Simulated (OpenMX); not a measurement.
The system is NbRh.

```
Rh Nb
1.0
     2.84200    0.00000    0.00000
     0.00000    2.84200    0.00000
     0.00000    0.00000    3.80900
Rh Nb
1 1
Direct
  0.50000 0.50000 0.50000
  0.00000 0.00000 0.00000
```

Base run:

| Item | Value |
| --- | --- |
| Program | OpenMX 3.8.5 |
| Functional | PBE |
| Dispersion | D3(BJ) |
| Potentials or basis | OpenMX 2013 PBE set, Rh7.0-s3p2d2, Nb7.0-s3p2d2, grid cutoff 400 Ry |
| k mesh | 7 × 7 × 5 |
| Occupations | fermi-dirac, width 0.05 eV |
| Spin | no spin polarisation |

Its results: band gap on the k mesh none (metal or under the smearing width); pressure 4.7 GPa; largest force 0.004 eV/Å.

**Question.** The run is repeated on the same cell with these changes: dispersion from D3(BJ) to none. What comes out?

**Answer.** Band gap on the k mesh none (metal or under the smearing width); pressure 12.4 GPa; largest force 0.004 eV/Å.

Dispersion adds attraction, which lowers the pressure at fixed volume and, as a term added to the energy, leaves the levels alone.

Caveats: the basis of atomic orbitals isn't converged, which shifts pressures, moduli and gaps; pairwise dispersion overbinds metals, which lowers pressure and volume (some runs).

Wall time of the runs with 2 atoms in the input: PBE single point, 83 s; PBE+D3(BJ) single point, 86 s. They ran on one thread of Arm Neoverse V2. The times give a sense of scale, and aren't a controlled comparison. The hosts were shared with other jobs, which can slow a run.
